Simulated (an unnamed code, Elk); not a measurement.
## Density of states of SnS2

```cif
data_structure
_symmetry_space_group_name_H-M 'P-3m1'
_symmetry_Int_Tables_number 164
_cell_length_a 3.5983
_cell_length_b 3.5983
_cell_length_c 5.4940
_cell_angle_alpha 90.000
_cell_angle_beta 90.000
_cell_angle_gamma 120.000
_cell_volume 61.60
loop_
_atom_site_label
_atom_site_type_symbol
_atom_site_symmetry_multiplicity
_atom_site_Wyckoff_symbol
_atom_site_fract_x
_atom_site_fract_y
_atom_site_fract_z
_atom_site_occupancy
Sn1 Sn 1 a 0.00000 0.00000 0.00000 1
S1 S 2 d 0.66667 0.33333 0.26390 1
```

The runs use the primitive cell with vectors (3.598, 0.000, 0.000), (-1.799, 3.116, 0.000), (0.000, 0.000, 5.494) Å, to which the k mesh refers.

The cell comes from COD entry 7038081, which wasn't checked; take it as a given geometry.

Spin–orbit coupling is left out, though it moves levels of the heavy atoms by tenths of an eV or more.

Theory: DFT, PBE, all-electron APW+lo, Dirac cores, scalar-relativistic bands in Elk 11.2.3 with local patches.

Sampling and basis: a Γ-centred 9×9×5 k mesh, Fermi–Dirac smearing of 0.0272 eV, R·Kmax = 8 on the mean sphere radius, lmax = 10, no spin polarisation; local orbitals for empty d or f shells were added to the species files; the unnamed code's LAPW agrees with Elk's plain run of this crystal within 0.15 eV in the gap (where the two part, Elk's levels and gaps are left out).

States per eV and cell, averaged over 0.4 eV, from -6.0 to 3.9 eV, with energies (bin centres) from the valence-band top; empty bins are left out. The partial columns, the largest 4 alone, are parts inside the muffin-tin spheres by angular momentum, or the part between the spheres (interstitial), summed over atoms of an element.

| E (eV) | total | S p | interstitial | Sn p | Sn s |
| --- | --- | --- | --- | --- | --- |
| -5.9 | 0.53 | 0.10 | 0.19 | 0.00 | 0.13 |
| -5.5 | 0.54 | 0.14 | 0.24 | 0.03 | 0.06 |
| -5.1 | 1.20 | 0.38 | 0.60 | 0.12 | 0.03 |
| -4.7 | 1.51 | 0.51 | 0.76 | 0.17 | 0.01 |
| -4.3 | 1.22 | 0.42 | 0.61 | 0.13 | 0.00 |
| -3.9 | 1.42 | 0.52 | 0.69 | 0.15 | 0.01 |
| -3.6 | 1.98 | 0.77 | 0.93 | 0.20 | 0.01 |
| -3.2 | 2.26 | 0.92 | 1.02 | 0.23 | 0.01 |
| -2.8 | 2.13 | 0.90 | 0.93 | 0.21 | 0.01 |
| -2.4 | 1.75 | 0.79 | 0.74 | 0.15 | 0.01 |
| -2.0 | 1.54 | 0.74 | 0.64 | 0.09 | 0.01 |
| -1.6 | 2.30 | 1.17 | 0.93 | 0.09 | 0.01 |
| -1.2 | 2.82 | 1.51 | 1.10 | 0.07 | 0.01 |
| -0.9 | 3.28 | 1.89 | 1.21 | 0.04 | 0.01 |
| -0.5 | 2.09 | 1.25 | 0.74 | 0.02 | 0.00 |
| -0.1 | 0.26 | 0.16 | 0.09 | 0.00 | 0.00 |
| 0.3 | 0.00 | 0.00 | 0.00 | 0.00 | 0.00 |
| 1.1 | 0.04 | 0.01 | 0.01 | 0.00 | 0.01 |
| 1.4 | 0.54 | 0.17 | 0.21 | 0.01 | 0.12 |
| 1.8 | 1.40 | 0.46 | 0.52 | 0.02 | 0.32 |
| 2.2 | 1.62 | 0.57 | 0.56 | 0.03 | 0.37 |
| 2.6 | 1.29 | 0.47 | 0.41 | 0.03 | 0.30 |
| 3.0 | 0.30 | 0.11 | 0.09 | 0.01 | 0.07 |
| 3.4 | 0.03 | 0.00 | 0.02 | 0.01 | 0.00 |
| 3.8 | 0.14 | 0.01 | 0.08 | 0.03 | 0.00 |

**Question.** Which of the resolved shells contributes most in the top eV of the valence band?

**Answer.** S p, with 59 % of all states there; Sn d follows with 3 %.

Wall time with 3 atoms in the input: unnamed code, 45 s on one thread (processor not recorded). The unnamed code was a development build.
